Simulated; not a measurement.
K3TaF8 — ³⁹K nuclear quadrupole resonance

Cell: a computed structure from the Materials Project (it need not be an observed phase), taken as it stands.

Space group P6_3mc (No. 186); a = 8.2117, c = 6.2195 Å, γ = 120.00°.

| site | Wyckoff | site symmetry | x | y | z |
| --- | --- | --- | --- | --- | --- |
| K | 6c | .m. | 0.3086 | 0.1543 | 0.7452 |
| Ta | 2b | 3m. | 0.6667 | 0.3333 | 0.2396 |
| F9 | 2a | 3m. | 0.0000 | 0.0000 | 0.5040 |
| F11 | 6c | .m. | 0.5614 | 0.1229 | 0.0318 |
| F17 | 2b | 3m. | 0.6667 | 0.3333 | 0.5564 |
| F19 | 6c | .m. | 0.7998 | 0.5996 | 0.3181 |

One atom of each set is listed.

All values are calculated (DFT, PBE, plane waves and PAW, scalar-relativistic, 420 eV cutoff, Γ-centred 3×3×4 k-points, Fermi–Dirac smearing 0.02 eV), not measured.

³⁹K: I = 3/2, Q = 60.30 mb (year-2017 value). Static lattice, zero field.

Question: At which frequencies do the ³⁹K NQR lines lie?

Answer: For I = 3/2 there is one line, ν = (|C_Q|/2)(1 + η²/3)^½.

```tsv
site	atoms	V_zz (10²¹ V/m²)	C_Q (MHz)	η	line frequencies (MHz)
K	6	-1.50	-2.19	0.04	1.09
```

Question: And for 41K (I = 3/2, Q = 73.40 mb) on K?

Answer: C_Q scales with Q to -2.66 MHz, with lines at 1.33 MHz.

Timing: the run behind this (24 atoms in its input) took 48 s on one thread of Arm Neoverse V2. Command: `dft run input.yaml --threads 1 --pin off --max-ram 2560MiB --backend cpu --events-out ev --progress --plain --runs-dir out`. The host was shared with other jobs. The program was a development build.
